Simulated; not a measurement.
The system is SnS.

```
Sn S
1.0
    11.20000    0.00000    0.00000
     0.00000    3.98700    0.00000
     0.00000    0.00000    4.33400
Sn S
4 4
Cartesian
  9.8627 2.9903 3.8148
  6.9373 0.9968 1.6478
  4.2627 2.9903 2.6862
  1.3373 0.9968 0.5192
  1.6710 2.9903 2.2567
  3.9290 0.9968 0.0897
  7.2710 2.9903 4.2443
  9.5290 0.9968 2.0773
```

| Item | Value |
| --- | --- |
| Program | unnamed code |
| Task | relaxation of cell and atoms |
| Functional | LDA |
| Potentials or basis | built-in PAW |
| Cutoff | 420 eV (not typed: the program's choice for these potentials) |
| k mesh | 3 × 7 × 6 |
| Occupations | fermi-dirac, width 0.05 eV |
| Spin | no spin polarisation |

At the start: volume 24.19 Å³/atom.

Task: Where does the relaxation end?

Result: It ends after 8 steps and the volume is 22.73 Å³/atom (-6.0 %); space group Pnma (No. 62, to 0.05 Å).

The path:
```csv
step,energy change (eV),largest force (eV/Å),volume (Å³)
1,0.0000,0.0674,193.53
2,-0.0841,0.0243,184.45
3,-0.0874,0.0899,181.74
4,-0.0907,0.0129,181.87
5,-0.0910,0.0132,181.85
6,-0.0910,0.0127,181.87
7,-0.0912,0.0017,181.83
8,-0.0891,0.0020,181.83
```

Final structure:
```
Sn S
1.0
    10.99224    0.00000    0.00000
     0.00000    3.95432    0.00000
     0.00000    0.00000    4.18327
Sn S
4 4
Direct
  0.88190 0.75000 0.89079
  0.61810 0.25000 0.39079
  0.38190 0.75000 0.60921
  0.11810 0.25000 0.10921
  0.14613 0.75000 0.52620
  0.35387 0.25000 0.02620
  0.64613 0.75000 0.97380
  0.85387 0.25000 0.47380
```

Caveat: the plane-wave basis is chosen anew once the cell has moved, so the energies of steps on either side of that aren't comparable; the PAW data sets come from PBE, with cores solved anew for the run's functional, which leaves a small shift of forces and pressure.

Time and hardware: the LDA cell relaxation behind this (8 atoms in its input) took 46 s of wall time on 4 threads of Intel Xeon at 2.7 GHz, with a peak memory of 0.69 GiB. Command: `dft run input.yaml --threads 4 --pin off --max-ram 11264MiB --backend cpu --events-out ev --progress --plain --runs-dir out`. The host was shared, and the program was a development build.
